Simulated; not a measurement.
# Convergence test, ZrAu2

Theory: DFT PBE, scalar-relativistic, plane waves, PAW.

```cif
data_structure
_symmetry_space_group_name_H-M 'P 1'
_symmetry_Int_Tables_number 1
_cell_length_a 5.0863
_cell_length_b 5.0863
_cell_length_c 5.0863
_cell_angle_alpha 138.905
_cell_angle_beta 138.905
_cell_angle_gamma 59.520
_cell_volume 56.29
loop_
_atom_site_label
_atom_site_type_symbol
_atom_site_fract_x
_atom_site_fract_y
_atom_site_fract_z
_atom_site_occupancy
Zr1 Zr 0.00000 0.00000 0.00000 1
Au1 Au 0.66832 0.66832 0.00000 1
Au2 Au 0.33168 0.33168 0.00000 1
```

```
plane-wave cutoff : 420 eV
occupation rule   : Gaussian smearing, 0.1 eV
spin treatment    : unpolarised
```

The atoms are held and the k-point mesh is swept. Energies are extrapolated to zero smearing and count from the reference run, 20×20×20. The cell isn't necessarily relaxed at this level. The meshes are Γ-centred. Spin–orbit coupling is left out. Pressure is positive in compression.

```csv
mesh,ΔE (meV/atom),P (GPa),largest change of a force component (eV/Å),irreducible points
1×1×1,-292,-7.93,2.186,1
4×4×4,11.1,2.53,0.022,13
6×6×6,-0.12,2.39,0.004,30
8×8×8,0.32,2.43,0.005,59
10×10×10,0.21,2.40,0.004,102
12×12×12,0.01,2.39,0.003,163
14×14×14,0.01,2.39,0.000,244
16×16×16,-0.06,2.39,0.000,349
18×18×18,-0.04,2.38,0.000,480
20×20×20,0.00,2.38,0.000,641
```

Timing: 10 timed runs behind this (PBE single point; inputs of 3 atoms) needed 0.66 to 37 s of wall time each (median 8.1 s), on 2 threads (processor not recorded). The program was a development build.
